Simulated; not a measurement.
# Barrier of one jump, O in Si2W

Method: DFT PBE, scalar-relativistic, plane waves, PAW. (420 eV cutoff, 4×4×3 k-mesh, shifted by half a step, Gaussian smearing of 0.10 eV, no spin polarisation)

In a supercell of 24 host sites, interstitial O hops to an equivalent place, moving 1.04 Å between the relaxed ends. Climbing-image nudged elastic band at fixed cell with images 0 (start) to 6 (end), the path measured over all atoms, converged to 0.05 eV/Å; the order of the saddle wasn't checked, and the small cell leaves errors of about a tenth of an eV.

Spin-orbit coupling is left out, which matters for the bands and energies of heavy elements.

Start:

```
CELL_PARAMETERS angstrom
0.00000 -6.45799 0.00000
-6.45799 0.00000 0.00000
0.00000 0.00000 -7.86683
ATOMIC_POSITIONS crystal
Si 0.50426 0.50272 0.66544
Si 0.49623 0.00378 0.66295
Si 0.00841 0.49152 0.61717
Si 0.25183 0.24819 0.17021
Si 0.99731 0.99568 0.66544
Si 0.25077 0.74884 0.16849
Si 0.75112 0.24923 0.16854
Si 0.74932 0.75066 0.15933
Si 0.73292 0.76707 0.82601
Si 0.74028 0.24066 0.83721
Si 0.25937 0.75982 0.83714
Si 0.49908 0.50012 0.33358
Si 0.25009 0.24988 0.83579
Si 0.50077 0.99918 0.33037
Si 0.99354 0.50643 0.32698
Si 0.99982 0.00097 0.33359
W 0.73969 0.76032 0.48687
W 0.74689 0.24837 0.49953
W 0.25164 0.75308 0.49948
W 0.50150 0.50015 0.99999
W 0.25435 0.24563 0.50219
W 0.49640 0.00364 0.00216
W 0.01054 0.48928 0.02308
W 0.99991 0.99841 0.00006
O 0.91974 0.58054 0.79387
```

Atom 25 jumps to (-2.709, 0.518, -6.245) Å.

**Question.** Give the energy along the band and the structure at its top.

**Answer.**
| image | path (Å) | E − E(0) (eV) | O x (Å) | O y (Å) | O z (Å) | force on O (eV/Å) |
| --- | --- | --- | --- | --- | --- | --- |
| 0 | 0.00 | 0.000 | -3.749 | 0.518 | -6.245 | 0.01 |
| 1 | 0.20 | 0.017 | -3.598 | 0.603 | -6.252 | 0.12 |
| 2 | 0.41 | 0.044 | -3.421 | 0.658 | -6.258 | 0.10 |
| 3 | 0.61 | 0.056 | -3.229 | 0.682 | -6.263 | 0.03 |
| 4 | 0.81 | 0.044 | -3.037 | 0.658 | -6.258 | 0.10 |
| 5 | 1.01 | 0.017 | -2.860 | 0.603 | -6.252 | 0.12 |
| 6 | 1.22 | 0.000 | -2.709 | 0.518 | -6.245 | 0.01 |

Barrier 0.06 eV. Image 3:
```
CELL_PARAMETERS angstrom
0.00000 -6.45799 0.00000
-6.45799 0.00000 0.00000
0.00000 0.00000 -7.86683
ATOMIC_POSITIONS crystal
Si 0.50082 0.50000 0.66337
Si 0.49677 0.00000 0.66484
Si 0.01754 0.50000 0.61538
Si 0.25296 0.24667 0.17126
Si 0.99423 0.00000 0.66602
Si 0.25296 0.75333 0.17126
Si 0.75161 0.24860 0.16156
Si 0.75161 0.75140 0.16156
Si 0.73621 0.75399 0.82965
Si 0.73621 0.24601 0.82965
Si 0.25539 0.75336 0.83765
Si 0.50051 0.50000 0.33419
Si 0.25539 0.24664 0.83765
Si 0.50580 0.00000 0.33115
Si 0.99080 0.50000 0.32662
Si 0.00041 0.00000 0.33303
W 0.74378 0.75521 0.49235
W 0.74378 0.24479 0.49235
W 0.25344 0.75558 0.50229
W 0.50309 0.50000 0.00221
W 0.25344 0.24442 0.50229
W 0.49517 0.00000 0.00238
W 0.02493 0.50000 0.02492
W 0.99454 0.00000 0.99566
O 0.89439 0.50000 0.79615
```

Cost: 1 run of about 44 core-minutes, on Oxide Virtual Turin-like Processor (Zen 5) (shared hosts).